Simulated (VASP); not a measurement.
PbO (Litharge):

```
Pb O
1.0
     3.99000    0.00000    0.00000
     0.00000    3.99000    0.00000
     0.00000    0.00000    5.01000
Pb O
2 2
Direct
  0.50000 0.00000 0.76000
  0.00000 0.50000 0.24000
  0.50000 0.50000 0.00000
  0.00000 0.00000 0.00000
```

Base run:

| Quantity | Value |
| --- | --- |
| Program | VASP 6.6.1 |
| Functional | HSE(alpha, omega) |
| Potentials or basis | VASP PAW PBE potentials, release 64 (Pb_d, O) |
| Cutoff | 520 eV |
| k mesh | 4 × 4 × 3 |
| Occupations | fermi-dirac, width 0.05 eV |
| Spin | no spin polarisation |

Its results: band gap on the k mesh 1.69 eV, indirect (least direct gap 3.00 eV); pressure 0.1 GPa; largest force 0.472 eV/Å.

Problem. The run is repeated on the same cell with these changes: share of exact exchange from 0.2 to 0.4. What comes out?

Solution. Band gap on the k mesh 2.27 eV, indirect (least direct gap 3.86 eV); pressure -2.8 GPa; largest force 0.934 eV/Å.

Caveats: the PAW data sets were made with another functional, which shifts forces and pressure a little; spin-orbit coupling is left out, which as a rule narrows the gap of such compounds by several tenths of an eV; an odd mesh through Γ misses points on the zone boundary, where band edges often lie.

Of two timed runs behind this (HSE(alpha single point; inputs of 4 atoms), the shorter needed 7.7 min of wall time and the longer 9 min, on one MPI rank of Intel Xeon 6975P-C (Granite Rapids). Launch command: `mpirun -np 1 vasp_std > vasp.out`. The hosts were shared with other jobs.
